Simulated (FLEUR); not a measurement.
# In2Au (Fm-3m) in FLEUR: further runs, part 2 of 2

FLEUR MaX-R8.1 (later development tree). The steps go on from the part before.

### Step 3. Band structure, r2SCAN, spin-orbit coupling, no magnetisation

Changes to inp.xml since step 2:

```diff
@@ -6,3 +6,3 @@
    <calculationSetup>
-      <cutoffs Kmax="4.14" Gmax="12.8" GmaxXC="12.8" numbands="0"/>
+      <cutoffs Kmax="4.14" Gmax="12.8" GmaxXC="12.8" numbands="150"/>
       <scfLoop itmax="80" minDistance="0.0001" maxIterBroyd="30" imix="Anderson" alpha="0.05" precondParam="0.0" spinf="2.0" sdNocoIR="T"/>
@@ -14,3 +14,3 @@
       <magnetism jspins="1"/>
-      <soc l_soc="F" theta="0.0" phi="0.0" spav="F"/>
+      <soc l_soc="T" theta="0.0" phi="0.0" spav="F"/>
       <expertModes spex="0" secvar="F"/>
```

Input file crystal.txt:

```
In2Au
&input cartesian=F /
0.0000000000  3.2510000000  3.2510000000
3.2510000000  0.0000000000  3.2510000000
3.2510000000  3.2510000000  0.0000000000
1.8897261246
1.0 1.0 1.0

3
79 0.0000000000  0.0000000000  0.0000000000
49 0.7500000000  0.7500000000  0.7500000000
49 0.2500000000  0.2500000000  0.2500000000

&soc 0.0 0.0 /
&kpt div1=5 div2=5 div3=5 gamma=T /
```

Changes to inp.xml (bands) since step 2:

```diff
@@ -6,3 +6,3 @@
    <calculationSetup>
-      <cutoffs Kmax="4.14" Gmax="12.8" GmaxXC="12.8" numbands="0"/>
+      <cutoffs Kmax="4.14" Gmax="12.8" GmaxXC="12.8" numbands="150"/>
       <scfLoop itmax="80" minDistance="0.0001" maxIterBroyd="30" imix="Anderson" alpha="0.05" precondParam="0.0" spinf="2.0" sdNocoIR="T"/>
@@ -14,3 +14,3 @@
       <magnetism jspins="1"/>
-      <soc l_soc="F" theta="0.0" phi="0.0" spav="F"/>
+      <soc l_soc="T" theta="0.0" phi="0.0" spav="F"/>
       <expertModes spex="0" secvar="F"/>
```

Potentials or basis: all-electron, FLAPW.

Command:

```bash
$ inpgen -f crystal.txt -profile fastHighL
$ # inp.xml edited to the form shown
$ fleur_MPI
$ fleur_MPI   # second run, on inp.xml (bands)
```

Wall time 4.9 min (1 thread of Arm Neoverse V2, shared host); peak memory 0.18 GiB.

It converged, with:

| Quantity | Value |
| --- | --- |
| Free energy | -838463.4400 eV |
| Band gap along the path | none (metal or under the smearing width) |
| Valence electrons inside the program's atomic spheres | Au 17.11; In 19.17 (radii Au 2.37, In 2.51 bohr) |

Levels at the corners of the path, in eV from the Fermi level:
```
point  band 58  band 59  band 60  band 61  band 62  band 63  band 64  band 65  band 66  band 67
    Γ     0.63     2.98     2.98     3.15     3.15     3.28     3.28     3.28     3.28     4.30
    X    -4.34    -2.07    -2.07    -1.99    -1.99    -0.12    -0.12     2.57     2.57     9.27
    W    -4.00    -3.96    -3.96    -2.23    -2.23     3.89     3.89     3.89     3.89     5.32
    K    -4.43    -3.45    -3.45    -1.24    -1.24     1.22     1.22     4.63     4.63     6.89
    Γ     0.63     2.98     2.98     3.15     3.15     3.28     3.28     3.28     3.28     4.30
    L    -4.59     0.51     0.51     1.16     1.16     1.97     1.97     3.08     3.08     3.78
    U    -4.43    -3.45    -3.45    -1.24    -1.24     1.22     1.22     4.63     4.63     6.89
    W    -4.00    -3.96    -3.96    -2.23    -2.23     3.89     3.89     3.89     3.89     5.32
    L    -4.59     0.51     0.51     1.16     1.16     1.97     1.97     3.08     3.08     3.78
    K    -4.43    -3.45    -3.45    -1.24    -1.24     1.22     1.22     4.63     4.63     6.89
    U    -4.43    -3.45    -3.45    -1.24    -1.24     1.22     1.22     4.63     4.63     6.89
    X    -4.34    -2.07    -2.07    -1.99    -1.99    -0.12    -0.12     2.57     2.57     9.27
```

Core levels (eV from the Fermi level):
| atom | levels |
| --- | --- |
| 1 Au | 1s1/2 -80658.4, 2s1/2 -14218.5, 2p1/2 -13631.4, 2p3/2 -11795.5, 3s1/2 -3354.4, 3p1/2 -3091.1, 3p3/2 -2686.0, 4s1/2 -726.9, 3d3/2 -2250.4, 3d5/2 -2163.3, 4p1/2 -614.7, 4p3/2 -517.6, 4d3/2 -334.4, 4d5/2 -316.3, 4f5/2 -81.4, 4f7/2 -77.6 |
| 2 In | 1s1/2 -27734.7, 2s1/2 -4148.1, 2p1/2 -3867.5, 2p3/2 -3656.6, 3s1/2 -783.9, 3p1/2 -670.8, 3p3/2 -632.7, 3d3/2 -432.8, 3d5/2 -425.0 |
| 3 In | 1s1/2 -27734.7, 2s1/2 -4148.1, 2p1/2 -3867.5, 2p3/2 -3656.6, 3s1/2 -783.9, 3p1/2 -670.8, 3p3/2 -632.7, 3d3/2 -432.8, 3d5/2 -425.0 |

Caveat: spin-orbit coupling is added in second variation on a limited number of bands; the meta-GGA is that of a development version, with a GGA for the radial functions and cores and without core tails.
